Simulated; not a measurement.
# AgAu: the effect of functional

AgAu:

```
Au Ag
1.0
     2.97379    0.00000    0.00000
    -1.48690    2.57538    0.00000
     0.00000    0.00000    4.75871
Au Ag
1 1
Direct
  0.66667 0.33333 0.00000
  0.00000 0.00000 0.50000
```

The cell comes from a database or a generator and needn't be the stable form of this composition.

The cell isn't the ideal one: volume scaled by 1.04.

Alike in all runs:

* Program: an electronic-structure code
* Task: single point
* Potentials or basis: all-electron LAPW, scalar-relativistic
* Cutoff: 235 eV (chosen from the basis error)
* Basis error allowed: 0.001 eV/atom
* k mesh: 10 × 10 × 6
* Occupations: fermi-dirac, width 0.05 eV
* Spin: no spin polarisation

```csv
functional,pressure (GPa)
LDA,?
PBEsol,-8.8
r2SCAN,-4.6
```

Task: What does the run with functional LDA give?

Result: Pressure -13.0 GPa.

Wall time of the runs with 2 atoms in the input: PBEsol single point, 34 s; LDA single point, 39 s; r2SCAN single point, 52 s. They ran on one thread of Intel Xeon at 2.7 GHz. Each time covers all that its run computed. The hosts were shared, and the program was a development build.
